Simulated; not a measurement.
A point defect in SiC

All numbers below come from an electronic-structure code, DFT PBE, scalar-relativistic, plane waves, PAW. Settings: 420 eV cutoff, 2×2×2 k-mesh, shifted by half a step, Gaussian smearing of 0.01 eV, collinear spin in charge 0 alone.

Host crystal, relaxed:

```
Si C
1.0
     3.09412    0.00000    0.00000
    -1.54706    2.67959    0.00000
     0.00000    0.00000   10.12934
Si C
4 4
Direct
  0.66667 0.33333 0.93784
  0.33333 0.66667 0.43784
  0.00000 0.00000 0.68790
  0.00000 0.00000 0.18790
  0.66667 0.33333 0.74981
  0.33333 0.66667 0.24981
  0.00000 0.00000 0.50045
  0.00000 0.00000 0.00045
```

Supercell of 64 atoms, rows in host cell vectors: 1 -2 0; -3 -2 0; 0 0 -1. Atoms relax at the host's cell from a start displaced at random by 0.06 Å near the defect, so other minima may exist. The cell is small, so energies carry finite-size errors of tenths of an eV. The host's Kohn–Sham gap is 2.22 eV. Atoms are taken from and returned to the elements' standard states. Charged cells are corrected for image charges with the computed static dielectric tensor (mean 10.6) and aligned with the host's potential at far atoms (alignment terms reach 0.02 eV). No band-filling term is added, and the Fermi level counts from the host's valence band top.

Starting moments were lost in some runs.

The defect is a foreign atom on a Si site at (0.667, 0.333, 0.938) of the host cell.

| charge | E_f at the valence band top (eV) | over the neutral state (eV) | moment (μB) | largest move (Å) | atoms near the site |
| --- | --- | --- | --- | --- | --- |
| 0 | 1.72 | 0.00 | 1.00 | 0.09 | 1 C at 1.98 Å, 3 C at 1.99 Å |
| -1 | 1.81 | 0.09 | 0.00 | 0.09 | 2 C at 1.98 Å, 2 C at 1.99 Å |

Among the charges computed the stable one is 0 at the valence band top, changing to -1 at 0.09 eV. In charge 0 the cell has partly filled bands: a level of the defect may be part filled, the carrier may sit in the host's bands, or levels may cross between the k points, so transitions that involve it are doubtful. Other sites of the defect weren't tried.

(1) Which element is it? Judge by the nearest distance in charge 0 and covalent radii.
A. Sc
B. Al
C. P
D. Pt
E. Ba

## Answers

(1) B. The nearest neighbour is C at 1.98 Å, and the summed covalent radii with C are 1.97 Å for Al, 2.91 Å for Ba, 1.83 Å for P, 2.12 Å for Pt, 2.46 Å for Sc, so Al fits best. Bonds can miss such sums by a tenth of an ångström or more.

Cost: 3 runs of about 39 core-minutes in all, on AMD EPYC 7R43 (Zen 3) (shared hosts).